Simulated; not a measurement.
The system is ZrS.

```
Zr S
1.0
     0.00000    2.62500    2.62500
     2.62500    0.00000    2.62500
     2.62500    2.62500    0.00000
Zr S
1 1
Direct
  0.00000 0.00000 0.00000
  0.50000 0.50000 0.50000
```

- Program: an electronic-structure code
- Task: relaxation of cell and atoms
- Functional: RPBE
- Dispersion: D4
- Potentials or basis: built-in PAW
- Cutoff: 420 eV (not typed: the program's choice for these potentials)
- k mesh: 9 × 9 × 9
- Occupations: fermi-dirac, width 0.05 eV
- Spin: no spin polarisation

At the start: volume 18.09 Å³/atom.

Where does the relaxation end?

It ends after 5 steps and the volume is 17.34 Å³/atom (-4.1 %); space group Fm-3m (No. 225, to 0.05 Å).

The path:
```csv
step,energy change (eV),largest force (eV/Å),volume (Å³)
1,0.0000,0.0000,36.18
2,-0.0176,0.0000,33.86
3,-0.0262,0.0000,34.74
4,-0.0263,0.0000,34.68
5,-0.0261,0.0000,34.68
```

Final structure:
```
Zr S
1.0
     0.00000    2.58830    2.58830
     2.58830    0.00000    2.58830
     2.58830    2.58830    0.00000
Zr S
1 1
Direct
  0.00000 0.00000 0.00000
  0.50000 0.50000 0.50000
```

Caveat: the plane-wave basis is chosen anew once the cell has moved, so the energies of steps on either side of that aren't comparable; the PAW data sets come from PBE, with cores solved anew for the run's functional, which leaves a small shift of forces and pressure.

Run time: the RPBE+D4 cell relaxation behind this (2 atoms in its input) took 3.7 s of wall time on 2 threads of Intel Xeon 6975P-C (Granite Rapids), with a peak memory of 0.36 GiB. Launch command: `dft run input.yaml --threads 2 --pin off --max-ram 5632MiB --backend cpu --events-out ev --progress --plain --runs-dir out`. The host was shared, and the program was a development build.
